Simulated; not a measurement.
GdTaO₄

Level of theory: DFT, PBE+U (U_eff = 6 eV on Gd 4f), scalar-relativistic, collinear spin; plane waves to 420 eV with PAW datasets, Γ-centred 4×4×4 mesh, 0.05 eV Gaussian smearing; PAW files: the program's generated set soft_2.

```xyz
12
Lattice="5.1677 0.0000 0.6069 0.0000 5.5885 0.0000 0.0009 0.0000 5.3944" Properties=species:S:1:pos:R:3 pbc="T T T"
Gd    2.5841    1.3035    1.6520
Gd    2.5846    4.2851    4.3493
Ta    0.0002    3.8533    1.3486
Ta    0.0007    1.7353    4.0458
O     1.1770    3.1591    2.8100
O     3.9912    3.1591    0.4940
O     3.9917    2.4295    3.1913
O     1.1775    2.4295    5.5073
O     1.2789    5.0796    0.7186
O     3.8893    5.0796    2.5855
O     3.8898    0.5090    5.2827
O     1.2794    0.5090    3.4158
```

The chain of runs began from a cell as deposited in COD, expanded in volume. The relaxed cell keeps the space group but stands far from the database's in volume, proportions or bond lengths, so the results may not describe the measured structure. The database's entry of this formula in the relaxed cell's space group, P2/c, has axes of 5.168 × 5.356 × 5.506 Å and 12.61 Å³/atom (1981), the relaxed one 5.203 × 5.394 × 5.589 Å and 12.98.

The geometry is fixed. Moments are started on Gd in several ways. Signs follow the order of those atoms.

The starts:
- ferromagnetic
- no spin polarisation
- antiferromagnetic in the cell, signs +-

Task: Which start ends lowest?

Result: Lowest, alike within 0.5 meV/atom: ferromagnetic; antiferromagnetic in the cell, signs +-.

```csv
start,largest typed moment (μB),ΔE (meV/atom),gap on the mesh (eV),P (GPa),final spin moments (μB)
ferromagnetic,7.56*,0.0,4.07,0.0,Gd 6.87
no spin polarisation,0.00,1664.2,metal,-0.4,none
"antiferromagnetic in the cell, signs +-",7.00*,-0.1,4.11,0.0,"Gd 6.87, -6.87"
```

A star marks runs that didn't start from the typed moments alone: they went on from the state of an earlier run.

One antiparallel order alone stands against the parallel one, so the ranking is far from complete.

The atoms aren't at rest in: no spin polarisation (forces up to 0.43 eV/Å), so relaxing would lower that row.

The row without spin polarisation prices the pairing of the open shell's electrons, in one of several fillings that the shell can take under U, not a magnetic ordering energy.

Only orders that fit these small cells were tried, so the real crystal's order may be another.

Scalar-relativistic only: spin–orbit splittings of the heavy atoms' levels are missing. Site moments are of spin, integrated over atomic spheres.

The spin moment of 6.87 μB on each Gd, the same in size for both alignments, fits Gd³⁺ with a half-filled 4f⁷ shell. Parallel and antiparallel alignment can't be separated in energy, as expected for compact 4f orbitals that lie inside the filled 5s and 5p shells and overlap little with oxygen. Formally d⁰ Ta⁵⁺ brings no moment of its own to strengthen the exchange. The large cost of removing spin polarisation reflects the loss of Hund's exchange within each Gd ion and says nothing about coupling between ions. The metallic state in that row follows from forcing seven electrons equally into both spin channels, which leaves the 4f shell partly filled.

Both polarised states are insulating with nearly equal gaps, so the gap hardly depends on how the moments are aligned. It probably separates O 2p from mainly Ta 5d states, and a semilocal functional would likely underestimate it. With exchange this weak, magnetic dipole interactions, absent from these energies, could help decide the ordering at low temperature.

Run times: 5 of the runs behind this (inputs of 12 atoms) took 12 to 79 s of wall time each (median 45 s), on 4 threads of Arm Neoverse V2. For example: PBE+U single point, 45 s; PBE+U fixed-volume relaxation, 53 s. Launch command: `dft run input.yaml --threads 4 --pin off --max-ram 8192MiB --backend cpu --events-out ev --progress --plain --runs-dir out`. Each time covers all that its run computed. The hosts were shared, so the times are rough. The program was a development build.
